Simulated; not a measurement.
# Ta₂C under strain: Quadrupolar parameters

The cell is a COD entry, relaxed with PBE at fixed cell and then changed (z compressed by 2 %, ions relaxed).

```
CELL_PARAMETERS angstrom
3.10590 0.00000 0.00000
-1.55295 2.68979 0.00000
0.00000 0.00000 4.84747
ATOMIC_POSITIONS crystal
Ta 0.33333 0.66667 0.25470
Ta 0.66667 0.33333 0.74530
C 0.00000 0.00000 0.00000
```

Sites (sets of like atoms) are named by element and the number of their first atom in this list.

Method: Kohn–Sham DFT, PBE, plane waves and PAW, scalar-relativistic, 420 eV cutoff, Γ-centred 17×17×10 k-points, Fermi–Dirac smearing 0.05 eV.

V_zz is the principal component of the electric field gradient with the largest magnitude, η = (V_xx − V_yy)/V_zz and C_Q = eQV_zz/h.

¹⁸¹Ta: I = 7/2, Q = 3170 mb. Q values from Pyykkö, Mol. Phys. 116, 1328 (2018).

| site | atoms (order as listed) | first shell | V_xx, V_yy, V_zz (10²¹ V/m²) | η | C_Q (MHz) |
| --- | --- | --- | --- | --- | --- |
| Ta | 1, 2 | 3 C at 2.18 Å | 5.57, 5.57, -11.14 | 0.00 | -854 |
| C | 3 | 6 Ta at 2.18 Å | 0.048, 0.048, -0.097 | 0.00 | – |

An axis of threefold or higher order runs through Ta and C, so V_zz lies along it and η is zero.

C has no stable isotope with a ground-state quadrupole moment in the table, so no C_Q is given.

The run finds no gap above 0.1 eV (a metal, or nearly one), so the gradients can move by 10 % or more with the k-mesh. Without spin–orbit coupling the gradients at and beside Ta can be off by some per cent, at some sites by more. With these PAW files V_zz is typically within 2 to 3 % of all-electron values, but misses above 10 % occur on Ta. At this changed cell the PBE pressure is 9 GPa.

Run time: the run behind this (3 atoms in its input) took 31 s on one thread of Intel Xeon Platinum 8259CL (Skylake/Cascade Lake), with a peak memory of 0.63 GiB. Command: `dft run input.yaml --threads 1 --pin off --max-ram 3072MiB --backend cpu --events-out ev --progress --plain --runs-dir out`. The host was shared with other jobs. The program was a development build.
